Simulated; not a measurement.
# K3SO4F — ³⁹K nuclear quadrupole resonance

Cell: a Materials Project structure (computed, not necessarily an observed phase), atoms as given.

```cif
data_K3SO4F
_symmetry_space_group_name_H-M 'I4/mcm'
_symmetry_Int_Tables_number 140
_cell_length_a 7.3900
_cell_length_b 7.3900
_cell_length_c 11.0643
_cell_angle_alpha 90.000
_cell_angle_beta 90.000
_cell_angle_gamma 90.000
loop_
_atom_site_label
_atom_site_type_symbol
_atom_site_symmetry_multiplicity
_atom_site_Wyckoff_symbol
_atom_site_fract_x
_atom_site_fract_y
_atom_site_fract_z
K1 K 8 h 0.6930 0.1930 0.0000
K2 K 4 a 0.0000 0.0000 0.7500
S S 4 b 0.0000 0.5000 0.2500
O O 16 l 0.6163 0.8837 0.1712
F F 4 c 0.0000 0.0000 0.5000
```

One atom of each set is listed; the run and its k-mesh use a cell of 18 atoms with edges of 7.61, 7.61, 7.61 Å.

Level of theory: DFT, PBE, plane waves and PAW, scalar-relativistic, 420 eV cutoff, Γ-centred 5×5×5 k-points, Fermi–Dirac smearing 0.02 eV.

³⁹K: I = 3/2, Q = 60.30 mb (year-2017 value). Static lattice, zero field.

(1) At which frequencies do the ³⁹K NQR lines lie?

(2) And for 41K (I = 3/2, Q = 73.40 mb) on K1?

Answers

(1) For I = 3/2 there is one line, ν = (|C_Q|/2)(1 + η²/3)^½.

| site | atoms | V_zz (10²¹ V/m²) | C_Q (MHz) | η | line frequencies (MHz) |
| --- | --- | --- | --- | --- | --- |
| K1 | 4 | -1.84 | -2.69 | 0.41 | 1.38 |
| K2 | 2 | -1.32 | -1.93 | 0.00 | 0.966 |

(2) C_Q scales with Q to -3.27 MHz, with lines at 1.68 MHz.

An axis of threefold or higher order runs through K2, so V_zz lies along it and η is zero.

Cost: the run behind this (18 atoms in its input) took 14 s of wall time on one thread of AMD EPYC 9R45 (Zen 5). Launch command: `dft run input.yaml --threads 1 --pin off --max-ram 2560MiB --backend cpu --events-out ev --progress --plain --runs-dir out`. The host was shared, and the program was a development build.
